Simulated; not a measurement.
**NaH: the effect of functional**

Crystal: NaH.

```
Na H
1.0
     0.00000    2.45616    2.45616
     2.45616    0.00000    2.45616
     2.45616    2.45616    0.00000
Na H
1 1
Direct
  0.00000 0.00000 0.00000
  0.50000 0.50000 0.50000
```

The cell isn't the ideal one: volume scaled by 1.02.

Alike in all runs:

| Property | Result |
| --- | --- |
| Program | unnamed code |
| Task | single point |
| Potentials or basis | all-electron LAPW, scalar-relativistic |
| Basis error allowed | 0.001 eV/atom |
| k mesh | 9 × 9 × 9 |
| Occupations | fermi-dirac, width 0.05 eV |
| Spin | no spin polarisation |

Problem. One run gave: gap on the mesh 3.79 eV; pressure -1.6 GPa. Which functional did it use?
A. LDA
B. r2SCAN
C. PBEsol

Solution. C.

```tsv
functional	cutoff	gap on the mesh (eV)	pressure (GPa)
LDA	149 eV (chosen from the basis error)	3.64	-2.9
PBEsol	149 eV (chosen from the basis error)	3.79	-1.6
r2SCAN	150 eV (chosen from the basis error)	4.57	-1.6
```

Caveats: an odd mesh through Γ misses points on the zone boundary, where band edges often lie.

Wall time of the runs with 2 atoms in the input: PBEsol single point, 1.4 s; r2SCAN single point, 1.6 s; LDA single point, 2.3 s. They ran on one thread of Intel Xeon 6975P-C (Granite Rapids). Each time covers all that its run computed. The hosts were shared, and the program was a development build.
